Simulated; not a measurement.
Runs of the program on NiTe2 (Melonite). Symmetry: P-3m1, No. 164, trigonal system. The conventional cell has a = 3.861 Å, b = 3.861 Å, c = 5.297 Å, α = 90.00°, β = 90.00°, γ = 120.00°. Te (site symmetry 3m) has 3 Ni at 2.59 Å as nearest neighbours. Around Ni (site symmetry -3m) lie 6 Te at 2.59 Å.

```csv
task,level,cell,points for each segment of the path,pressure (GPa),moment (μB),relaxed volume (Å³/atom),largest force (eV/Å)
relaxation of cell and atoms,revPBE+D3(BJ),relaxed,-,0.0,0.00,(a),-
relaxation of cell and atoms,revPBE,relaxed,-,0.0,0.00,(b),-
relaxation of cell and atoms,RPBE+D3(BJ),relaxed,-,0.0,0.00,17.71,-
band structure,revPBE,as given,14,2.6,0.00,-,0.03
relaxation of cell and atoms,RPBE+D4,relaxed,-,0.0,0.00,21.34,0.01
```

Alike in all rows: potentials or basis built-in PAW; spin collinear, ferromagnetic start; k mesh 8 × 8 × 5; cutoff (eV) 420; smearing fermi-dirac 0.05 eV.

Task: Estimate the missing entries.

Result: (a) 21.20; (b) 24.25.

Caveats: the PAW data sets come from PBE, with cores solved anew for the run's functional, which leaves a small shift of forces and pressure; the starting moments weren't kept; the plane-wave basis is chosen anew once the cell has moved, so the energies of steps on either side of that aren't comparable (some runs); this functional lacks dispersion, which binds the layers, so the pressure and a relaxed spacing across them are unreliable (some runs); the volume moved by over 15 % (some runs); the volume moved by -22 % from the deposited cell, more than functionals usually miss (some runs).

Wall-clock times with 3 atoms in the input: revPBE band structure, 5.9 s; RPBE+D4 cell relaxation, 11 s; revPBE+D3(BJ) cell relaxation, 12 s; RPBE+D3(BJ) cell relaxation, 15 s; revPBE cell relaxation, 15 s. They ran on 2 threads of AMD EPYC 9R45 (Zen 5). Launch command: `dft run input.yaml --threads 2 --pin off --max-ram 5632MiB --backend cpu --events-out ev --progress --plain --runs-dir out`. Each time covers all that its run computed. The hosts were shared with other jobs. The program was a development build.
